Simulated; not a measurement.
Debugging densities of the highest filled and lowest empty bands of MgS, space group P6_3mc (unnamed code's Python interface).

`partial_mgs.py`:
```python
'''Densities of the top valence and bottom conduction bands of MgS.'''

import itertools

import dft as az
import numpy as np
from pymatgen.core import Lattice, Structure
from pymatgen.io.ase import AseAtomsAdaptor


def main() -> None:
    pmg_structure = Structure(
        Lattice([(4.03462241, 0.0, 0.0), (-2.0173112, 3.4940855, 0.0), (0.0, 0.0, 6.43229418)]),
        ['Mg', 'Mg', 'S', 'S'],
        [
            (2 / 3, 1 / 3, 0.49575485),
            (1 / 3, 2 / 3, 0.99575485),
            (1 / 3, 2 / 3, 0.37924415),
            (2 / 3, 1 / 3, 0.87924415),
        ],
    )
    mgs = az.Crystal.from_ase(AseAtomsAdaptor.get_atoms(pmg_structure))

    setup = mgs.calculation()
    setup = setup.functional(az.Functional.LDA)
    setup = setup.basis(550)
    setup = setup.kpoints(mesh=(5, 5, 3))
    setup = setup.mixing('anderson', beta=3.0, ndim=2)
    setup = setup.scf(max_iterations=60)
    setup = setup.occupations('fixed')
    setup = setup.band_densities([('v1', 'v1'), ('c1', 'c1')])
    outcome = setup.run(threads=1, backend='cpu')
    data = outcome.report
    # share of each window within a sphere about each atom, summed on the grid
    cell = np.asarray(outcome.lattice.cell_ang)
    for names, window in zip([('v1', 'v1'), ('c1', 'c1')], outcome.band_densities().windows):
        density = window.outcome.density
        rho = density.channels[0].density_e_per_ang3
        axes = density.fft_grid_basis @ cell
        points = np.stack(np.meshgrid(*(np.arange(n) / n for n in rho.shape), indexing='ij'), axis=-1)
        print('bands', names, 'electrons', np.round(window.outcome.n_electrons, 3), 'peak', round(float(rho.max()), 3), 'e/A^3')
        for index, site in enumerate(outcome.lattice.sites):
            offset = points - np.asarray(site.position_ang) @ np.linalg.inv(axes)
            offset -= np.round(offset)
            distance = np.min([np.linalg.norm((offset + image) @ axes, axis=-1) for image in itertools.product((-1, 0, 1), repeat=3)], axis=0)
            print(f'   {index} {site.symbol:2s} {100 * rho[distance < 0.8].sum() / rho.sum():5.1f} % within 0.8 A')


if __name__ == '__main__':
    main()
```

`python partial_mgs.py` gives:
```text
Traceback (most recent call last):
  File "partial_mgs.py", line 50, in <module>
    main()
    ~~~~^^
  File "partial_mgs.py", line 32, in main
    outcome = setup.run(threads=1, backend='cpu')
  ...
dft.RefusalError: invalid value for `scf.mixing.beta`: must be finite and in (0, 1]; got 3
```
(Library frames cut from the traceback.)

Find the fault and give the corrected script.

The fault: the mixing step is too large. Mended:

```diff
--- before
+++ after
@@ -27,3 +27,2 @@
     setup = setup.kpoints(mesh=(5, 5, 3))
-    setup = setup.mixing('anderson', beta=3.0, ndim=2)
     setup = setup.scf(max_iterations=60)
```

The mended script runs so:

```console
$ python partial_mgs.py
bands ('v1', 'v1') electrons [2.] peak 0.255 e/A^3
   0 Mg   0.5 % within 0.8 A
   1 Mg   0.5 % within 0.8 A
   2 S   13.7 % within 0.8 A
   3 S   13.7 % within 0.8 A
bands ('c1', 'c1') electrons [2.] peak 0.062 e/A^3
   0 Mg   1.7 % within 0.8 A
   1 Mg   1.7 % within 0.8 A
   2 S    4.9 % within 0.8 A
   3 S    4.9 % within 0.8 A
```

Caveats:
- This cell is a computed structure, which may not be the phase found in nature.
- The windows are summed over all k-points with every state counted as full, the empty ones too; where a window cuts a degenerate level its bands share the weight. Values near the nuclei depend on the potentials. Spheres that overlap count density twice, so shares are no populations.
- Wall time of the script: 3.3 s on 1 thread of Arm Neoverse V2, with other jobs on the host, peak memory 0.41 GiB.

(Lines on the test bed's own set-up are left out of the output.)
